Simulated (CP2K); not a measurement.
# Pt (Fm-3m) in CP2K: further runs

One crystal, Pt, is run at these levels: LDA; tasks: single point, equation of state.

All numbers are computed with CP2K 2026.2; they aren't measurements. Logs are shortened: lines on timing, memory, paths and dates and some standing lists are left out, and cuts for length are marked.

### Step 1. The structure

It takes space group Fm-3m (No. 225, cubic). The conventional cell has a = 3.922 Å, b = 3.922 Å, c = 3.922 Å, α = 90.00°, β = 90.00°, γ = 90.00°. Pt (site symmetry m-3m) is surrounded by 12 Pt at 2.77 Å.

### Step 2. Single point, LDA, 15.08 Å³/atom

pt_eos.inp

```
&GLOBAL
  PROJECT pt_eos
  RUN_TYPE ENERGY_FORCE
  PRINT_LEVEL LOW
&END GLOBAL
&FORCE_EVAL
  METHOD QS
  STRESS_TENSOR ANALYTICAL
  &DFT
    BASIS_SET_FILE_NAME BASIS_MOLOPT_UZH
    POTENTIAL_FILE_NAME GTH_POTENTIALS
    &MGRID
      CUTOFF 450
      REL_CUTOFF 60
      NGRIDS 5
    &END MGRID
    &QS
      METHOD GPW
      EPS_DEFAULT 1.0E-9
    &END QS
    &KPOINTS
      SCHEME MONKHORST-PACK 12 12 12
      GAMMA_CENTERED T
      SYMMETRY T
      SYMMETRY_BACKEND SPGLIB
    &END KPOINTS
    &SCF
      SCF_GUESS ATOMIC
      EPS_SCF 1.0E-6
      MAX_SCF 100
      ADDED_MOS 11
      CHOLESKY OFF
      EPS_EIGVAL 1.0E-7
      &DIAGONALIZATION ON
        ALGORITHM STANDARD
      &END DIAGONALIZATION
      &MIXING ON
        METHOD BROYDEN_MIXING
        ALPHA 0.4
        BETA 1.5
        NBUFFER 8
      &END MIXING
      &SMEAR ON
        METHOD FERMI_DIRAC
        ELECTRONIC_TEMPERATURE [K] 116.045
      &END SMEAR
    &END SCF
    &XC
      &XC_FUNCTIONAL
        &LDA_X
        &END LDA_X
        &LDA_C_PW
        &END LDA_C_PW
      &END XC_FUNCTIONAL
    &END XC
    &PRINT
      &KPOINTS ON
      &END KPOINTS
      &MULLIKEN ON
      &END MULLIKEN
      &MO ON
        ENERGIES T
        OCCUPATION_NUMBERS T
        &EACH
          QS_SCF 0
        &END EACH
        ADD_LAST NUMERIC
      &END MO
    &END PRINT
  &END DFT
  &SUBSYS
    &CELL
      A 2.7731313745 0.0000000000 0.0000000000
      B 1.3865656872 2.4016022183 0.0000000000
      C 1.3865656872 0.8005340728 2.2642522857
      PERIODIC XYZ
    &END CELL
    &COORD
      SCALED
      Pt  0.0000000000 0.0000000000 0.0000000000
    &END COORD
    &KIND Pt
      BASIS_SET TZVP-MOLOPT-PBE-GTH-q18
      POTENTIAL GTH-PADE-q18
    &END KIND
    &PRINT
      &ATOMIC_COORDINATES ON
      &END ATOMIC_COORDINATES
      &CELL ON
      &END CELL
      &SYMMETRY ON
      &END SYMMETRY
    &END PRINT
  &END SUBSYS
  &PRINT
    &FORCES ON
    &END FORCES
    &STRESS_TENSOR ON
    &END STRESS_TENSOR
  &END PRINT
&END FORCE_EVAL
```

Potentials or basis: GTH_POTENTIALS Pt GTH-PADE-q18; TZVP-MOLOPT-PBE-GTH basis.

Run with:

```bash
> OMP_NUM_THREADS=1 cp2k.psmp -i pt_eos.inp -o pt_eos.out
```

pt_eos.out:

```text

 CP2K| version string:                                       CP2K version 2026.2
 CP2K| Input file name                                                pt_eos.inp

 GLOBAL| Force Environment number                                              1
 GLOBAL| Basis set file name                                    BASIS_MOLOPT_UZH
 GLOBAL| Potential file name                                      GTH_POTENTIALS
 GLOBAL| MM Potential file name                                     MM_POTENTIAL
 GLOBAL| Coordinate file name                                      __STD_INPUT__
 GLOBAL| Method name                                                        CP2K
 GLOBAL| Project name                                                     pt_eos
 GLOBAL| Run type                                                   ENERGY_FORCE
 GLOBAL| FFT library                                                       FFTW3
 GLOBAL| Diagonalization library                                       ScaLAPACK
 GLOBAL| Cholesky decomposition library                                ScaLAPACK
 GLOBAL| DGEMM library                                                      BLAS
 GLOBAL| Direct generalized diagonalization requested                          F
 GLOBAL| Matrix multiplication library                                 ScaLAPACK
 GLOBAL| Global print level                                                  LOW
 GLOBAL| Total number of message passing processes                             1
 GLOBAL| Number of threads for this process                                    1
 GLOBAL| CPU model name                                                  UNKNOWN

 CELL| Volume [angstrom^3]:                                            15.079826
 CELL| Vector a [angstrom]:       2.773     0.000     0.000   |a| =     2.773131
 CELL| Vector b [angstrom]:       1.387     2.402     0.000   |b| =     2.773131
 CELL| Vector c [angstrom]:       1.387     0.801     2.264   |c| =     2.773131
 CELL| Angle (b,c), alpha [degree]:                                    60.000000
 CELL| Angle (a,c), beta  [degree]:                                    60.000000
 CELL| Angle (a,b), gamma [degree]:                                    60.000000
 CELL| Numerically orthorhombic:                                              NO
 CELL| Periodicity                                                           XYZ

 CELL_REF| Volume [angstrom^3]:                                        15.079826
 CELL_REF| Vector a [angstrom     2.773     0.000     0.000   |a| =     2.773131
 CELL_REF| Vector b [angstrom     1.387     2.402     0.000   |b| =     2.773131
 CELL_REF| Vector c [angstrom     1.387     0.801     2.264   |c| =     2.773131
 CELL_REF| Angle (b,c), alpha [degree]:                                60.000000
 CELL_REF| Angle (a,c), beta  [degree]:                                60.000000
 CELL_REF| Angle (a,b), gamma [degree]:                                60.000000
 CELL_REF| Numerically orthorhombic:                                          NO
 CELL_REF| Periodicity                                                       XYZ
[... 9 lines left out ...]
 TOTAL NUMBERS AND MAXIMUM NUMBERS

  Total number of            - Atomic kinds:                                   1
                             - Atoms:                                          1
                             - Shell sets:                                     1
                             - Shells:                                        11
                             - Primitive Cartesian functions:                  6
                             - Cartesian basis functions:                     41
                             - Spherical basis functions:                     35

  Maximum angular momentum of- Orbital basis functions:                        3
                             - Local part of the GTH pseudopotential:          2
                             - Non-local part of the GTH pseudopotential:      4

 MODULE QUICKSTEP: ATOMIC COORDINATES IN ANGSTROM

   Atom Kind Element         X             Y             Z       Z(eff)     Mass
      1    1 Pt   78      0.000000      0.000000      0.000000  18.0000 195.0840

 Crystal Symmetry Information
       International Symbol:                                               Fm-3m
       Point Group Symbol:                                                  m-3m
       Schoenflies Symbol:                                                  Oh^5
       Number of Symmetry Operations:                                         48

 SCF PARAMETERS         Density guess:                                    ATOMIC
                        --------------------------------------------------------
                        max_scf:                                             100
[... 7 lines left out ...]
                        --------------------------------------------------------
                        level_shift [a.u.]:                             0.000000
                        added MOs                                        11    0
                        --------------------------------------------------------
                        Mixing method:                            BROYDEN_MIXING
[... 19 lines left out ...]
 BRILLOUIN| Wavefunction type                                            COMPLEX
 BRILLOUIN| List of Kpoints [2 Pi/Bohr]                                       72
 BRILLOUIN| Number           Weight            X              Y              Z
 BRILLOUIN|     1           0.00463       -0.41667       -0.41667       -0.41667
 BRILLOUIN|     2           0.01389       -0.41667       -0.41667       -0.33333
 BRILLOUIN|     3           0.01389       -0.41667       -0.41667       -0.25000
 BRILLOUIN|     4           0.01389       -0.41667       -0.41667       -0.16667
 BRILLOUIN|     5           0.01389       -0.41667       -0.41667       -0.08333
 BRILLOUIN|     6           0.00347       -0.41667       -0.41667        0.00000
[... 32 lines left out ...]
 BRILLOUIN|    39           0.01389       -0.33333       -0.33333       -0.25000
 BRILLOUIN|    40           0.01389       -0.33333       -0.33333       -0.16667
 [... further k-points ...]
 *******************************************************************************

 Extrapolation method: initial_guess

 Number of electrons:                                                         18
 Number of occupied orbitals:                                                  9
 Number of molecular orbitals:                                                20

 Number of orbital functions:                                                 35
 Number of independent orbital functions:                                     35

 SCF WAVEFUNCTION OPTIMIZATION

  Step     Update method      Time    Convergence         Total energy    Change
  ------------------------------------------------------------------------------
     1 NoMix/Diag. 0.40E+00    7.6     1.27795207      -121.1020136258 -1.21E+02
     2 Broy./Diag. 0.40E+00    5.2     0.06633011      -121.3502164849 -2.48E-01
     3 Broy./Diag. 0.40E+00    5.2     0.10923449      -121.2374267663  1.13E-01
     4 Broy./Diag. 0.40E+00    5.2     0.02766276      -120.9143046942  3.23E-01
     5 Broy./Diag. 0.40E+00    5.2     0.00480066      -120.9753483470 -6.10E-02
     6 Broy./Diag. 0.40E+00    5.2     0.00401061      -120.9670761308  8.27E-03
     7 Broy./Diag. 0.40E+00    5.2     0.00031827      -120.9614640430  5.61E-03
     8 Broy./Diag. 0.40E+00    5.2     0.00025096      -120.9609397914  5.24E-04
     9 Broy./Diag. 0.40E+00    5.2     0.00002426      -120.9615593348 -6.20E-04
    10 Broy./Diag. 0.40E+00    5.3     0.00000871      -120.9615074995  5.18E-05
    11 Broy./Diag. 0.40E+00    5.2     0.00000075      -120.9615309725 -2.35E-05

  *** SCF run converged in    11 steps ***

  Electronic density on regular grids:        -17.9999999764        0.0000000236
  Core density on regular grids:               17.9999999898       -0.0000000102
  Total charge density on r-space grids:        0.0000000134
  Total charge density g-space grids:           0.0000000134

  Overlap energy of the core charge distribution:               0.00000000004646
  Self energy of the core charge distribution:               -182.79742506947306
  Core Hamiltonian energy:                                     42.05576028930232
  Hartree energy:                                              31.41581625954575
  Exchange-correlation energy:                                -11.63562538915539
  Electronic entropic energy:                                  -0.00005706243478
  Fermi energy:                                                 0.58061335441411

  Total energy:                                              -120.96153097246868
  Total energy (extrapolated to T->0):                       -120.96150244125128

 MO| EIGENVALUES AND OCCUPATION NUMBERS FOR K POINT 1
 MO|
 MO|  Index      Eigenvalue [a.u.]        Eigenvalue [eV]             Occupation
 MO|      1              -3.014692             -82.033936               2.000000
 MO|      2              -1.343490             -36.558236               2.000000
 MO|      3              -1.334143             -36.303878               2.000000
 MO|      4              -1.334143             -36.303873               2.000000
 MO|      5               0.300865               8.186950               2.000000
 MO|      6               0.436789              11.885636               2.000000
[... 324 lines left out ...]
 MO|     19               1.972088              53.663248               0.000000
 MO|     20               2.128493              57.919239               0.000000
 MO| Sum:                                                              18.000000
 MO| E(Fermi):            0.580613 a.u.         15.799293 eV
 MO| Band gap:            0.045566 a.u.          1.239903 eV

 MO| EIGENVALUES AND OCCUPATION NUMBERS FOR K POINT 14
 MO|
 MO|  Index      Eigenvalue [a.u.]        Eigenvalue [eV]             Occupation
 MO|      1              -3.013137             -81.991637               2.000000
 MO|      2              -1.342157             -36.521951               2.000000
 MO|      3              -1.337039             -36.382692               2.000000
 MO|      4              -1.334444             -36.312069               2.000000
 MO|      5               0.318464               8.665844               2.000000
 MO|      6               0.416565              11.335297               2.000000
[... 12 lines left out ...]
 MO|     19               2.016893              54.882439               0.000000
 MO|     20               2.111834              57.465922               0.000000
 MO| Sum:                                                              18.000000
 MO| E(Fermi):            0.580613 a.u.         15.799293 eV
 MO| Band gap:            0.058501 a.u.          1.591902 eV

 [... the levels of further k-points ...]

 !-----------------------------------------------------------------------------!
                     Mulliken Population Analysis

 #  Atom  Element  Kind  Atomic population                           Net charge
       1     Pt       1         18.000000                              0.000000
 # Total charge                             18.000000                  0.000000

 !-----------------------------------------------------------------------------!

 ENERGY| Total FORCE_EVAL ( QS ) energy [hartree]           -120.961527086994849

 FORCES| Atomic forces [hartree/bohr]
 FORCES|   Atom     x               y               z               |f|
 FORCES|      1 -8.20456322E-15 -1.01912843E-13 -6.41030576E-15   1.02443323E-13
 FORCES| Sum    -8.20456322E-15 -1.01912843E-13 -6.41030576E-15
 FORCES| Total atomic force                                       1.02443323E-13

 STRESS| Analytical stress tensor [bar]
 STRESS|                        x                   y                   z
 STRESS|      x       -2.33288892941E+05   1.27195253902E-01   1.31129124266E-01
 STRESS|      y        1.27195253902E-01  -2.33288398742E+05  -3.98000954790E+00
 STRESS|      z        1.31129124266E-01  -3.98000954790E+00  -2.33294714385E+05
 STRESS| 1/3 Trace                                            -2.33290668689E+05
 STRESS| Determinant                                          -1.26967364127E+16

 STRESS| Eigenvectors and eigenvalues of the analytical stress tensor [bar]
 STRESS|                        1                   2                   3
 STRESS| Eigenvalues  -2.33296641026E+05  -2.33288890428E+05  -2.33286474614E+05
 STRESS|      x          -0.022375405894      0.999466436852      0.023794596409
 STRESS|      y           0.435006670251     -0.011696284782      0.900351261320
 STRESS|      z           0.900149175442      0.030496533073     -0.434512857603
```

Wall time 71 s (1 thread of Arm Neoverse V1, shared host); peak memory 0.25 GiB.

What came out:

- Free energy: -3291.5305 eV
- Pressure: -23.3 GPa
- Band gap on the k mesh: none (metal or under the smearing width)

Caveat: the basis of atomic orbitals isn't converged, which shifts pressures, moduli and gaps.

### Step 3. Single point, LDA, 14.78 Å³/atom (volume scaled by 0.98)

Edit pt_eos.inp of step 2 so:

```diff
@@ -11,2 +11,3 @@
     POTENTIAL_FILE_NAME GTH_POTENTIALS
+    WFN_RESTART_FILE_NAME previous-RESTART.kp
     &MGRID
@@ -27,3 +28,3 @@
     &SCF
-      SCF_GUESS ATOMIC
+      SCF_GUESS RESTART
       EPS_SCF 1.0E-6
@@ -72,5 +73,5 @@
     &CELL
-      A 2.7731313745 0.0000000000 0.0000000000
-      B 1.3865656872 2.4016022183 0.0000000000
-      C 1.3865656872 0.8005340728 2.2642522857
+      A 2.7545191937 0.0000000000 0.0000000000
+      B 1.3772595968 2.3854835969 0.0000000000
+      C 1.3772595968 0.7951611990 2.2490555037
       PERIODIC XYZ
```

Potentials or basis: GTH_POTENTIALS Pt GTH-PADE-q18; TZVP-MOLOPT-PBE-GTH basis.

Run with:

```bash
> OMP_NUM_THREADS=1 cp2k.psmp -i pt_eos.inp -o pt_eos.out
```

It took 66 s on 1 thread of Arm Neoverse V1, shared host; peak memory 0.25 GiB.

The run converged. Its results:

| Item | Value |
| --- | --- |
| Free energy | -3291.5683 eV |
| Pressure | -16.6 GPa |
| Band gap on the k mesh | none (metal or under the smearing width) |

Caveat: the basis of atomic orbitals isn't converged, which shifts pressures, moduli and gaps.

### Step 4. Single point, LDA, 15.38 Å³/atom (volume scaled by 1.02)

Edit pt_eos.inp of step 3 so:

```diff
@@ -73,5 +73,5 @@
     &CELL
-      A 2.7545191937 0.0000000000 0.0000000000
-      B 1.3772595968 2.3854835969 0.0000000000
-      C 1.3772595968 0.7951611990 2.2490555037
+      A 2.7914970182 0.0000000000 0.0000000000
+      B 1.3957485090 2.4175073323 0.0000000000
+      C 1.3957485090 0.8058357775 2.2792477710
       PERIODIC XYZ
```

Run with:

```bash
> OMP_NUM_THREADS=1 cp2k.psmp -i pt_eos.inp -o pt_eos.out
```

It took 62 s on 1 thread of Arm Neoverse V1, shared host; peak memory 0.24 GiB.

It converged, with:

* Free energy: -3291.4810 eV
* Pressure: -29.2 GPa
* Band gap on the k mesh: none (metal or under the smearing width)

Caveat: the basis of atomic orbitals isn't converged, which shifts pressures, moduli and gaps.

### Step 5. Single point, LDA, 14.48 Å³/atom (volume scaled by 0.96)

Edit pt_eos.inp of step 4 so:

```diff
@@ -73,5 +73,5 @@
     &CELL
-      A 2.7914970182 0.0000000000 0.0000000000
-      B 1.3957485090 2.4175073323 0.0000000000
-      C 1.3957485090 0.8058357775 2.2792477710
+      A 2.7356520318 0.0000000000 0.0000000000
+      B 1.3678260158 2.3691441554 0.0000000000
+      C 1.3678260158 0.7897147185 2.2336505305
       PERIODIC XYZ
```

Run with:

```bash
> OMP_NUM_THREADS=1 cp2k.psmp -i pt_eos.inp -o pt_eos.out
```

Run time: 76 s. Hardware: 1 thread of Arm Neoverse V1, shared host; peak memory 0.25 GiB.

The run converged. Its results:

```yaml
Free_energy: -3291.5927 eV
Pressure: -9.0 GPa
Band_gap_on_the_k_mesh: none (metal or under the smearing width)
```

Caveat: the basis of atomic orbitals isn't converged, which shifts pressures, moduli and gaps.

### Step 6. Single point, LDA, 15.68 Å³/atom (volume scaled by 1.04)

Edit pt_eos.inp of step 5 so:

```diff
@@ -73,5 +73,5 @@
     &CELL
-      A 2.7356520318 0.0000000000 0.0000000000
-      B 1.3678260158 2.3691441554 0.0000000000
-      C 1.3678260158 0.7897147185 2.2336505305
+      A 2.8096241301 0.0000000000 0.0000000000
+      B 1.4048120650 2.4332058717 0.0000000000
+      C 1.4048120650 0.8110686239 2.2940484959
       PERIODIC XYZ
```

Potentials or basis: GTH_POTENTIALS Pt GTH-PADE-q18; TZVP-MOLOPT-PBE-GTH basis.

Run with:

```bash
> OMP_NUM_THREADS=1 cp2k.psmp -i pt_eos.inp -o pt_eos.out
```

It took 68 s on 1 thread of Arm Neoverse V1, shared host; peak memory 0.24 GiB.

It converged, with:

- Free energy: -3291.4210 eV
- Pressure: -34.4 GPa
- Band gap on the k mesh: none (metal or under the smearing width)

Caveat: the basis of atomic orbitals isn't converged, which shifts pressures, moduli and gaps.

### Step 7. Single point, LDA, 14.18 Å³/atom (volume scaled by 0.94)

Edit pt_eos.inp of step 6 so:

```diff
@@ -73,5 +73,5 @@
     &CELL
-      A 2.8096241301 0.0000000000 0.0000000000
-      B 1.4048120650 2.4332058717 0.0000000000
-      C 1.4048120650 0.8110686239 2.2940484959
+      A 2.7165209721 0.0000000000 0.0000000000
+      B 1.3582604860 2.3525761717 0.0000000000
+      C 1.3582604860 0.7841920573 2.2180300857
       PERIODIC XYZ
```

Run with:

```bash
> OMP_NUM_THREADS=1 cp2k.psmp -i pt_eos.inp -o pt_eos.out
```

Run time: 73 s. Hardware: 1 thread of Arm Neoverse V1, shared host; peak memory 0.25 GiB.

It converged, with:

```
Free energy            : -3291.6017 eV
Pressure               : -0.4 GPa
Band gap on the k mesh : none (metal or under the smearing width)
```

Caveat: the basis of atomic orbitals isn't converged, which shifts pressures, moduli and gaps.

### Step 8. Single point, LDA, 15.98 Å³/atom (volume scaled by 1.06)

Edit pt_eos.inp of step 7 so:

```diff
@@ -73,5 +73,5 @@
     &CELL
-      A 2.7165209721 0.0000000000 0.0000000000
-      B 1.3582604860 2.3525761717 0.0000000000
-      C 1.3582604860 0.7841920573 2.2180300857
+      A 2.8275203077 0.0000000000 0.0000000000
+      B 1.4137601538 2.4487044161 0.0000000000
+      C 1.4137601538 0.8162348054 2.3086606637
       PERIODIC XYZ
```

Run with:

```bash
> OMP_NUM_THREADS=1 cp2k.psmp -i pt_eos.inp -o pt_eos.out
```

Wall time 69 s (1 thread of Arm Neoverse V1, shared host); peak memory 0.25 GiB.

Results (log left out):

```yaml
Free_energy: -3291.3521 eV
Pressure: -38.8 GPa
Band_gap_on_the_k_mesh: none (metal or under the smearing width)
```

Caveat: the basis of atomic orbitals isn't converged, which shifts pressures, moduli and gaps.

### Step 9. Equation of state, LDA

Potentials or basis: GTH_POTENTIALS Pt GTH-PADE-q18; TZVP-MOLOPT-PBE-GTH basis.

No new run: the results of the series are fitted here.

Results:

```
Equilibrium volume : 14.16 Å³/atom (rough: see the caveat)
Bulk modulus       : 436 GPa (rough)
```

Energy against volume, from the lowest point:
```
volume (Å³/atom)  energy (meV/atom)
          14.175               0.00
          14.477               9.02
          14.778              33.36
          15.080              71.13
          15.381             120.70
          15.683             180.63
          15.985             249.60
```

Caveat: the minimum lies near or beyond the end of the volumes run; the basis of atomic orbitals isn't converged, which shifts pressures, moduli and gaps. The run has no spin-orbit coupling, so splittings on Pt are missing.
